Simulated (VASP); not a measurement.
The system is Te2Pd (Merenskyite).

```
CELL_PARAMETERS angstrom
4.03650 0.00000 0.00000
-2.01825 3.49571 0.00000
0.00000 0.00000 5.12620
ATOMIC_POSITIONS crystal
Te 0.33333 0.66667 0.25000
Te 0.66667 0.33333 0.75000
Pd 0.00000 0.00000 0.00000
```

```yaml
Program: VASP 6.6.1
Task: relaxation of cell and atoms
Functional: LDA
Potentials_or_basis: VASP PAW LDA potentials, release 64 (Te, Pd)
Cutoff: 600 eV
k_mesh: 12 × 12 × 7
Occupations: methfessel-paxton, width 0.1 eV
Spin: no spin polarisation
```

At the start: pressure 0.4 GPa; volume 24.11 Å³/atom.

Q: Where does the relaxation end?

A: Over 17 steps the energy falls by 17.8 meV/atom and the volume is 23.38 Å³/atom (-3.0 %); space group P-3m1 (No. 164, to 0.05 Å).

The path:
```tsv
step	energy change (eV)	largest force (eV/Å)	pressure (GPa)	volume (Å³)
1	0.0000	0.5987	0.43	72.33
2	-0.0219	0.2572	-1.63	73.02
3	-0.0229	0.1604	-2.17	73.22
4	-0.0370	0.1071	-1.70	72.40
5	-0.0520	0.0219	-0.23	70.42
6	-0.0520	0.0260	-0.18	70.35
7	-0.0525	0.0059	-0.04	70.26
8	-0.0528	0.0380	0.24	70.07
9	-0.0532	0.0266	0.10	70.19
10	-0.0533	0.0211	-0.01	70.25
11	-0.0533	0.0205	-0.01	70.25
12	-0.0533	0.0189	-0.06	70.27
13	-0.0533	0.0197	-0.04	70.26
14	-0.0533	0.0176	-0.02	70.23
15	-0.0533	0.0108	0.02	70.14
16	-0.0533	0.0087	0.06	70.11
17	-0.0533	0.0035	-0.02	70.14
```

Final structure:
```
CELL_PARAMETERS angstrom
4.01407 0.00000 0.00000
-2.00704 3.47629 0.00000
0.00000 0.00000 5.02637
ATOMIC_POSITIONS crystal
Te 0.33333 0.66667 0.26773
Te 0.66667 0.33333 0.73227
Pd 0.00000 0.00000 0.00000
```

Run time: the LDA cell relaxation behind this (3 atoms in its input) took 6.3 min (wall time) on one MPI rank of Intel Xeon 6975P-C (Granite Rapids). Command: `mpirun -np 1 vasp_std > vasp.out`. The host was shared, so the time is rough.
